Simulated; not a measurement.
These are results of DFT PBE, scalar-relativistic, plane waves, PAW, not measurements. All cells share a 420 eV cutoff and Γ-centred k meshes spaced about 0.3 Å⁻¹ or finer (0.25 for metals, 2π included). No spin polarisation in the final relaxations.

These are static total energies at zero pressure. All come from trial cells, and lower structures may exist.

Question: These unrelaxed guesses for SiB6 are each relaxed within their symmetry. Order them by the energy at which they end, lowest first.
1.

```
CELL_PARAMETERS angstrom
5.58028 0.00000 0.00000
0.00000 2.35332 2.56780
0.00000 -2.35332 2.56780
ATOMIC_POSITIONS crystal
Si 0.50000 0.35457 0.35457
B 0.81395 0.64885 0.32927
B 0.18605 0.32927 0.64885
B 0.81395 0.32927 0.64885
B 0.18605 0.64885 0.32927
B 0.00000 0.31436 0.31436
B 0.00000 0.01837 0.01837
```

2.

```
CELL_PARAMETERS angstrom
4.12231 0.00000 0.00000
0.00000 4.12231 0.00000
0.00000 0.00000 4.12231
ATOMIC_POSITIONS crystal
Si 0.00000 0.00000 0.00000
B 0.84483 0.50000 0.50000
B 0.15517 0.50000 0.50000
B 0.50000 0.84483 0.50000
B 0.50000 0.15517 0.50000
B 0.50000 0.50000 0.84483
B 0.50000 0.50000 0.15517
```

3.

```
CELL_PARAMETERS angstrom
4.02238 0.00000 0.00000
-2.01119 3.48348 0.00000
0.00000 0.00000 4.57106
ATOMIC_POSITIONS crystal
Si 0.00000 0.00000 0.00000
B 0.19621 0.80379 0.50000
B 0.19621 0.39242 0.50000
B 0.60758 0.80379 0.50000
B 0.80379 0.19621 0.50000
B 0.80379 0.60758 0.50000
B 0.39242 0.19621 0.50000
```

4.

```
CELL_PARAMETERS angstrom
4.44339 0.00000 0.00000
-2.22170 3.84809 0.00000
0.00000 0.00000 4.10559
ATOMIC_POSITIONS crystal
Si 0.00000 0.00000 0.00000
B 0.33300 0.00000 0.25000
B 0.00000 0.33300 0.25000
B 0.66700 0.66700 0.25000
B 0.00000 0.66700 0.75000
B 0.66700 0.00000 0.75000
B 0.33300 0.33300 0.75000
```

Answer: 2 (ends in Pm-3m, 0 meV/atom), 1 (ends in Cmmm, 41 meV/atom), 4 (ends in P6/mmm, 97 meV/atom), 3 (ends in P6/mmm, 150 meV/atom). Even the lowest end lies +0.45 eV/atom against the elements.

No dispersion correction is applied, so the spacing and binding between layers, chains or molecules are poorly described (P6/mmm at 9.3 Å³/atom), and this can change margins and order among such cells. Cells relaxed within their symmetry can be saddle points; a later kick test found a lower structure for SiB6 Pm-3m. The Pm-3m cell has the structure into which a cell as deposited in COD relaxes. Some types were kept out of the candidates beforehand, so the set may lack a known form.

Time and hardware: 12 of the runs behind this (inputs of 7 atoms; 1 unconverged or failed) lasted 8.3 to 57 s of wall time each (median 18 s), on one thread of Intel Xeon at 2.7 GHz. Launch command: `dft run input.yaml --threads 1 --pin off --max-ram 2560MiB --backend cpu --events-out ev --progress --plain --runs-dir out`. The hosts were shared with other jobs. The program was a development build.
